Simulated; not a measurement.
# I vacancy in GdBi2IO4, calculated

Level of theory: PBEsol+U (Gd 6 eV), collinear spin, scalar-relativistic; plane waves to 420 eV (PAW set soft_2), k-mesh 3×3×2 shifted by half a step.

The relaxed host crystal (Kohn–Sham gap 1.36 eV):

```
CELL_PARAMETERS angstrom
3.91972 0.00000 0.00000
0.00000 3.91972 0.00000
0.00000 0.00000 9.51782
ATOMIC_POSITIONS crystal
Gd 0.00000 0.00000 0.00000
Bi 0.50000 0.50000 0.73892
Bi 0.50000 0.50000 0.26108
I 0.00000 0.00000 0.50000
O 0.50000 0.00000 0.85328
O 0.00000 0.50000 0.85328
O 0.50000 0.00000 0.14672
O 0.00000 0.50000 0.14672
```

Supercell of 16 atoms, rows of the matrix [[-1,1,0],[-1,-1,0],[0,0,1]] times the cell vectors; I vacancy at (0.000, 0.000, 0.500) in fractions of the cell above. Atoms are relaxed at the host's cell, from a start shaken by 0.05 Å near the defect. The cell loses 1 of its 2 I, so this is a heavily defective crystal.

Q: How does the lattice relax around the defect, and where do the electrons go?

A: Nearest atoms to the empty I site: in the perfect crystal Bi 3.58 Å, Bi 3.58 Å, Bi 3.58 Å, Bi 3.58 Å, O 3.89 Å, O 3.89 Å, O 3.89 Å, O 3.89 Å; relaxed Bi 3.56 Å, Bi 3.57 Å, Bi 3.57 Å, Bi 3.57 Å, O 3.88 Å, O 3.88 Å, O 3.88 Å, O 3.89 Å.

```json
{"charge": "0", "moment of the cell (μB)": "14.11", "gap of the cell on the mesh (eV)": "0.00", "carriers": "in a band of the host or near its edge"}
```

On this mesh the host's own supercell has a gap of 1.70 eV.

Q: What do these numbers say about the valence and the carriers?

A: At charge 0 a carrier lies in a band of the host or at its edge (levels aligned by the semicore states), so it isn't shown to be bound to the defect (semilocal functionals spread carriers too far and can miss a bound one), and no level is taken from that state. At charge 0 the unpaired electrons sit on atoms with moments (μB): 2 Gd of 6.89.

No formation energy is given, since the neutral cell holds a carrier in a band.

Caveats: bands were filled unevenly over the k points at some point of the run; open f or d shells may hold a state above the lowest; semilocal functionals make gaps too small, which shifts levels too; small supercell, so energies and levels can be off by tenths of an eV; one random start near the defect, so other minima are possible.

Cost: 4 of the runs behind this (inputs of 8 to 16 atoms) took 3.6 to 29 s of wall time each, on 8 threads of Intel Xeon 6975P-C (Granite Rapids). Of these: PBEsol+U single point (16 atoms), 3.6 s; PBEsol+U cell relaxation (8 atoms), 27 s; PBEsol+U relaxation (15 atoms), 29 s. Launch command: `dft run input.yaml --threads 8 --pin off --max-ram 14336MiB --backend cpu --events-out ev --progress --plain --runs-dir out`. The times give a sense of scale, and aren't a controlled comparison. The machines were shared with other jobs. The program was a development build.
